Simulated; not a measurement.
ZrC: experiment and calculation

**Measured values to compare with.**

A printed reference work (textbook) reports, for a bulk crystal of ZrC: lattice constant a 4.6828 Å.

The calculation below tries to reproduce these values; the comparison stands at the end.

All numbers below come from DFT PBE, scalar-relativistic, plane waves, PAW.

Settings: cutoff 420 eV, Γ-centred mesh 16×16×16 on the computed 2-atom cell, Gaussian smearing of 0.10 eV; no spin polarisation.

Relaxed structure:

```
Zr C
1.0
     0.00000    2.35430    2.35430
     2.35430    0.00000    2.35430
     2.35430    2.35430    0.00000
Zr C
1 1
Direct
  0.50000 0.50000 0.50000
  0.00000 0.00000 0.00000
```

| Property | Result |
| --- | --- |
| Space group | Fm-3m (No. 225) |
| Volume per atom | 13.05 Å³ |
| Formation energy from the elements' standard states (uncorrected) | -0.858 eV/atom |
| Kohn–Sham band gap | none (metal) |
| Density of states at the Fermi level | 0.3 states/eV per cell |
| Orbital (Löwdin) character within 0.5 eV of the Fermi level | C 2p 61 %, Zr 4d 35 % |
| Bulk modulus | 222 GPa |
| Its pressure derivative | 4.1 |
| Bader charge by site (e) | Zr (1 in the cell) 1.89, C (1 in the cell) -1.89 |

A measured lattice constant a of ZrC is 4.6828 Å (a printed reference work (textbook)); the calculated 4.709 Å exceeds it by 0.6 %. The calculation is for 0 K without zero-point motion.

The cell was reached from a generator's guess, though it ends in a space group that the part of the Crystallography Open Database at hand lists for this formula. Löwdin shares on free-atom orbitals overweight diffuse shells.

Wall times, where recorded: PBE single point (2 atoms), 16 s; PBE cell relaxation (2 runs, 2 to 8 atoms), 14 to 41 s each. They ran on one thread of Arm Neoverse V1. Launch command: `dft run input.yaml --threads 1 --pin off --max-ram 2560MiB --backend cpu --events-out ev --progress --plain --runs-dir out`. This isn't a like-for-like benchmark. The hosts were shared, so the times are rough. The program was a development build.
